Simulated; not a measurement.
LiBr:

```
Br Li
1.0
     0.00000    2.75065    2.75065
     2.75065    0.00000    2.75065
     2.75065    2.75065    0.00000
Br Li
1 1
Direct
  0.50000 0.50000 0.50000
  0.00000 0.00000 0.00000
```

```yaml
Program: an electronic-structure code
Task: relaxation of cell and atoms
Functional: PBEsol
Potentials_or_basis: all-electron LAPW, scalar-relativistic
Basis_error_allowed: 0.001 eV/atom
k_mesh: 8 × 8 × 8
Occupations: fermi-dirac, width 0.05 eV
Spin: no spin polarisation
```

At the start: volume 20.81 Å³/atom.

Q: Where does the relaxation end?

A: Over 3 steps the energy falls by 4.3 meV/atom and the volume is 19.81 Å³/atom (-4.8 %); space group Fm-3m (No. 225, to 0.05 Å).

The path:
```tsv
step	energy change (eV)	largest force (eV/Å)	volume (Å³)
1	0.0000	0.0000	41.62
2	-0.0086	0.0000	39.62
3	-0.0086	0.0000	39.62
```

Final structure:
```xyz
2
Lattice="0.0000 2.7058 2.7058 2.7058 0.0000 2.7058 2.7058 2.7058 0.0000" Properties=species:S:1:pos:R:3 pbc="T T T"
Br    2.7058    2.7058    2.7058
Li    0.0000    0.0000    0.0000
```

The PBEsol cell relaxation behind this (2 atoms in its input) took 5.1 s of wall time on one thread of AMD EPYC 7R13 (Zen 3), with a peak memory of 0.27 GiB. The host was shared, so the time is rough. The program was a development build.
